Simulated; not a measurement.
## How the vibrations of ZnS change with volume

All numbers below come from DFT PBE, scalar-relativistic, plane waves, PAW. Plane waves to 420 eV; Γ-centred k mesh 10×10×10; fixed occupations. No spin polarisation. Phonons by linear response, acoustic sum rule imposed.

The cell, relaxed at this level:
Space group F-43m (No. 216). a = 5.443 Å, b = 5.443 Å, c = 5.443 Å, α = 90.00°, β = 90.00°, γ = 90.00°
```
atom site symmetry x y z
  Zn    4a      -43m  0.0000  0.0000  0.0000
   S    4c      -43m  0.2500  0.2500  0.2500
```

Cells at 0.98 and 1.02 times the equilibrium volume were relaxed in shape and atoms as far as symmetry leaves them free; γ = −d ln ν / d ln V, modes matched by rank.

(1) Give the optical frequencies at Γ without the LO field (cm⁻¹) at the three volumes and the mode Grüneisen parameters.

(2) What pressures hold the two strained cells, and what bulk modulus follows?

(3) How does the gap respond?

(4) And the dielectric constants (a third of the trace)?

Answers

(1)
```tsv
0.98 V	V	1.02 V	γ	degeneracy
270	260	251	1.80	3
```

(2) 1.48 GPa at 0.98 V and -1.31 GPa at 1.02 V, so B = −dP/d ln V ≈ 70 GPa.

(3) It is 2.10, 2.02 and 1.93 eV at 0.98, 1 and 1.02 V: dE_g/d ln V = -4.3 eV.

(4) ε∞: 5.93, 5.95, 5.97; ε0: 9.1, 9.4, 9.7, in order of rising volume.

Wall times, where recorded: PBE single point (2 runs, 2 atoms), 0.96 to 0.97 s each on one thread of AMD EPYC 9R45 (Zen 5); PBE cell relaxation (2 atoms), 12 s on one thread of Intel Xeon Platinum 8259CL (Skylake/Cascade Lake); PBE phonon run (3 runs), 31 to 32 s each on one thread of AMD EPYC 9R45 (Zen 5). This isn't a like-for-like benchmark. The hosts were shared with other jobs. The program was a development build.
